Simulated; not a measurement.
**Calculated with an electronic-structure code: CuAgS, settings compared**

input.yaml:

```yaml
crystal:
  lattice:
    - [2.0228322, 3.29763012, 0.0]
    - [2.0228322, -3.29763012, 0.0]
    - [0.0, 0.0, -7.9408249]
  atoms:
    - { symbol: Cu, position: [0.4328, 0.5672, 0.7514] }
    - { symbol: Cu, position: [0.5672, 0.4328, 0.2514] }
    - { symbol: Ag, position: [0.995, 0.005, 0.5] }
    - { symbol: Ag, position: [0.005, 0.995, 0.0] }
    - { symbol: S, position: [0.7859, 0.2141, 0.7516] }
    - { symbol: S, position: [0.2141, 0.7859, 0.2516] }
kpoints:
  mp_grid: { grid: [5, 5, 3], shift: [0, 0, 0] }
magnetization:
  spin_polarized: true
scf:
  occupations: { method: fermi_dirac }
hamiltonian:
  pseudopotentials: { kind: paw }
  xc: pbe
  hubbard:
    projectors: all-electron-ortho-atomic
    sites: [{ species: Cu, l: d, u: 2.89, j: 0.81 }]
basis:
  ecutwfc: 420
output:
  forces: true
  stress: true
  eigenvalues: true
```

Launch command:

```bash
dft run input.yaml --threads 1 --pin off --max-ram 2560MiB --backend cpu --events-out ev --progress --plain --runs-dir out
```

Origin of the cell: a database entry, scaled a little.

The smearing width isn't typed, so it takes its default of 0.1 eV.

Output of this run (shortened):

```
SCF iter   1: F=—  HF=-30236.099293 eV  Δρ=2.67e-2  dr2=2.06e0  dr2_m=0.00e0  M=0.000 μB ∫|m|=0.000 μB
SCF iter   2: F=—  HF=-30233.859779 eV  Δρ=3.02e-2  dr2=7.09e-1  dr2_m=2.99e-1  M=1.716 μB ∫|m|=1.716 μB
SCF iter   3: F=—  HF=-30235.739887 eV  Δρ=2.26e-2  dr2=3.76e-1  dr2_m=2.97e-1  M=0.001 μB ∫|m|=0.107 μB  defer=26
SCF iter   4: F=—  HF=-30235.792360 eV  Δρ=8.52e-3  dr2=2.38e-1  dr2_m=0.00e0  M=0.000 μB ∫|m|=0.000 μB  defer=32
SCF iter   5: F=—  HF=-30235.765799 eV  Δρ=6.06e-3  dr2=1.21e-1  dr2_m=0.00e0  M=0.000 μB ∫|m|=0.000 μB  defer=32
[… 2 lines left out …]
SCF iter   8: F=—  HF=-30235.732294 eV  Δρ=7.77e-4  dr2=2.14e-3  dr2_m=0.00e0  M=0.000 μB ∫|m|=0.000 μB  defer=35
SCF iter   9: F=—  HF=-30235.732009 eV  Δρ=9.38e-5  dr2=7.50e-5  dr2_m=0.00e0  M=0.000 μB ∫|m|=0.000 μB  defer=35
SCF iter  10: F=—  HF=-30235.732033 eV  Δρ=6.26e-5  dr2=1.64e-5  dr2_m=0.00e0  M=0.000 μB ∫|m|=0.000 μB  defer=35
SCF iter  11: F=—  HF=-30235.732036 eV  Δρ=1.78e-5  dr2=1.29e-6  dr2_m=0.00e0  M=0.000 μB ∫|m|=0.000 μB  defer=35
SCF iter  12: F=-30235.732036 eV  HF=-30235.732036 eV  Δρ=4.15e-6  dr2=9.63e-8  dr2_m=0.00e0  M=0.000 μB ∫|m|=0.000 μB
SCF 1 converged in 12 iterations: F = -30235.732036 eV  dr2 = 9.63e-8
SCF converged after 12 iterations
Magnetization: 0.0000 μB (44.0000 up, 44.0000 down)
Absolute magnetization: 0.0000 μB (∫|ρ↑−ρ↓|)
Spin contamination: 0.0000 ħ² per cell (⟨S²⟩ above its minimum at these occupations)
Per-site moments (μB) at R_I (Å): [(0.0, 0.925188), (0.0, 0.925188), (0.0, 1.001405), (0.0, 1.001405), (0.0, 0.925188), (0.0, 0.925188)]
Free energy (F): -30235.732036 eV
Harris-Foulkes:  -30235.732036 eV  (|F-HF|=9.28e-9)
Internal energy: -30235.731069 eV  (E = F + TS)
E sigma→0 (E₀):  -30235.731553 eV
Entropy (-TS):   -0.000967 eV (-0.161 meV/atom)
Fermi energy:    11.909798 eV
--- Per-component energies (eV) ---
  E_band       = -1549.081469
  E_kinetic    = 1872.629465
  E_local      = -16118.964986  (includes V_loc(G=0)·N_el)
  E_nonlocal   = 1016.351603
  E_hartree    = 7170.086226
  E_xc         = -740.587837
  E_vxc        = -872.523314  (∫ρ·V_xc dr)
  E_hubbard    = 0.358978  (on-site DFT+U / exact-exchange correction)
  E_vhub       = -19.715463  (the Hubbard potential's part of the band-sum identity)
  E_paw        = -12347.330738  (= ΣΔE_a)
  E_vpaw       = -1767.010952  (= ΣTr[D̂ρ^β])
  E_aug_tail   = 0.001238  (compensation charges beyond the density's cutoff)
  E_ewald      = -11088.275019
  E_smearing   = -0.000967  (= −TS)
[… 8 lines left out …]
  atom   3  Ag     0.000000     0.037034     0.048226
  atom   4  Ag     0.000000    -0.037034     0.048226
  atom   5  S     -0.000000    -0.102190    -0.043698
  atom   6  S      0.000000     0.102190    -0.043698
  max |Σ_I F_I| component: 5.33e-9 eV/Å
--- Stress (GPa, compression-positive) ---
        3.640057      -0.000000       0.000000
       -0.000000       3.771197      -0.000000
        0.000000      -0.000000       3.548142
  P = ⅓ Tr σ = 3.6531 GPa (36.531 kbar)
Occupation matrices written to <dir>
```

The same input was run again with these changes:

1. `kpoints.mp_grid.shift` [0, 0, 0] → [0.5, 0.5, 0.5]
2. `basis.ecutwfc` 420 → "500 eV"; `scf.eigensolver.kind` default → davidson; `hamiltonian.pseudopotentials` { kind: paw } → { kind: nc }
3. `accuracy` default → low
4. `magnetization` { spin_polarized: true } → { spin_polarized: true } (starts: flip); `hamiltonian.hubbard` { projectors: all-electron-ortho-atomic, sites: [{ species: Cu, l: d, u: 2.89, j: 0.81 }] } → { sites: [{ species: Cu, l: d, u_eff: 2.0 }], double_counting: fll }; typed moments: none

```csv
run,end,SCF iterations,P (GPa),max force component (eV/Å),moment (μB),ΔE(σ→0) (meV/atom)
base,converged,12,3.65,0.109,0.00,0
1,converged,13,3.60,0.132,0.00,-4.15
2,converged,12,-3.87,0.119,0.00,–
3,converged,12,3.65,0.109,0.00,0.00
4,converged,13,3.64,0.104,0.00,–
```

Energies are compared only where functional, datasets, charge and starting cell are the same.

Caveats of the base run: spin is on but no moment was typed.

Run 2: the cutoff lies below the datasets' advice.

The base run ran for 16 s of wall time on 1 CPU thread(s) of a shared host, from the program's own first density.
